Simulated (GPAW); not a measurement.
The system is CaC2.

```xyz
3
Lattice="-1.9343 1.9343 3.2021 1.9343 -1.9343 3.2021 1.9343 1.9343 -3.2021" Properties=species:S:1:pos:R:3 pbc="T T T"
Ca    0.0000    0.0000    0.0000
C     0.0000    0.0000    2.5752
C     0.0000    0.0000    3.8290
```

The cell comes from a database or a generator and needn't be the stable form of this composition.

* Program: GPAW 26.7.0
* Task: relaxation of cell and atoms
* Functional: PBEsol
* Potentials or basis: PAW data sets generated in the run's folder for this functional
* Cutoff: 800 eV
* Basis: pw
* k mesh: 6 × 6 × 6
* Occupations: fermi-dirac, width 0.05 eV
* Spin: no spin polarisation

At the start: pressure -1.2 GPa; volume 15.97 Å³/atom.

Task: Where does the relaxation end?

Result: Over 12 steps the energy falls by 3.5 meV/atom and the volume is 15.44 Å³/atom (-3.4 %); space group I4/mmm (No. 139, to 0.05 Å).

The path:
```
step  energy change (eV)  largest force (eV/Å)  pressure (GPa)  volume (Å³)
   1              0.0000                0.6407           -1.23        47.92
   2              0.0004                0.7396           -2.84        47.84
   3             -0.0046                0.0638           -1.86        47.73
   4             -0.0064                0.1259           -1.36        47.53
   5             -0.0094                0.2964           -0.24        46.86
   6             -0.0101                0.1518            0.07        46.51
   7             -0.0102                0.0124            0.00        46.42
   8             -0.0103                0.0372           -0.06        46.41
   9             -0.0104                0.0840           -0.13        46.39
  10             -0.0105                0.0807           -0.12        46.35
  11             -0.0105                0.0342           -0.05        46.32
  12             -0.0105                0.0053           -0.01        46.31
```

Final structure:
```yaml
crystal:
  lattice:
    - [-1.91049, 1.91049, 3.17215]
    - [1.91049, -1.91049, 3.17215]
    - [1.91049, 1.91049, -3.17215]
  atoms:
    - { symbol: Ca, position: [0.00000, 0.00000, 0.00000] }
    - { symbol: C, position: [0.40066, 0.40066, 0.00000] }
    - { symbol: C, position: [0.59934, 0.59934, 0.00000] }
```

Caveat: the real-space grid changes only in steps as the cell moves.

A run of the PBEsol cell relaxation behind this (3 atoms in its input) needed 3.7 min (wall time) on one thread of Arm Neoverse V2. The host was shared with other jobs.
